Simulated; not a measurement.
## How much do the gradients of Rb4CdCl6 depend on the method?

Cell: a Materials Project structure (computed, not necessarily an observed phase), taken as it stands.

Space group R-3c:H (No. 167); a = 12.5006, c = 15.6132 Å, γ = 120.00°.

```csv
site,Wyckoff,site symmetry,x,y,z
Rb1,6a,32,0.0000,0.0000,0.7500
Rb3,18e,.2,0.6667,0.7097,0.5833
Cd,6b,-3.,0.0000,0.0000,0.5000
Cl,36f,1,0.5089,0.1457,0.4322
```

One atom of each set is listed; the run and its k-mesh use a cell of 22 atoms with edges of 8.90, 8.90, 8.90 Å.

First run. Level of theory: DFT, PBE, plane waves and PAW, scalar-relativistic, 420 eV cutoff, Γ-centred 3×3×3 k-points, Fermi–Dirac smearing 0.02 eV.

```json
{"site": "Rb1", "V_zz (10²¹ V/m²)": "-5.57", "η": "0.00"}
{"site": "Rb3", "V_zz (10²¹ V/m²)": "-2.86", "η": "0.10"}
{"site": "Cd", "V_zz (10²¹ V/m²)": "-0.035", "η": "0.00"}
{"site": "Cl", "V_zz (10²¹ V/m²)": "7.01", "η": "0.13"}
```

Second run. The same atoms and settings, except that the functional is r2SCAN and the cutoff is 500 eV.

Task: Given the first result, estimate the second.

Result: 

| site | V_zz | η | change of V_zz |
| --- | --- | --- | --- |
| Rb1 | -5.68 | 0.00 | -0.11 |
| Rb3 | -2.90 | 0.08 | -0.04 |
| Cd | -0.019 | 0.00 | +0.02 |
| Cl | 6.46 | 0.15 | -0.55 |

The largest change of V_zz is on Cl, from 7.01 to 6.46. In per cent, |V_zz| changes by +1 to +2 on Rb, -8 on Cl (all sites that start above 0.5).

Without spin–orbit coupling (the program notes it for Cd and Rb) the gradients can shift by some per cent, and by up to a factor of two, as the program warns.

Of two timed runs behind this (inputs of 22 atoms), the shorter took 42 s of wall time and the longer 1.9 min, on one thread of Arm Neoverse V2. Launch command: `dft run input.yaml --threads 1 --pin off --max-ram 2560MiB --backend cpu --events-out ev --progress --plain --runs-dir out`. The hosts were shared, so the times are rough. The program was a development build.
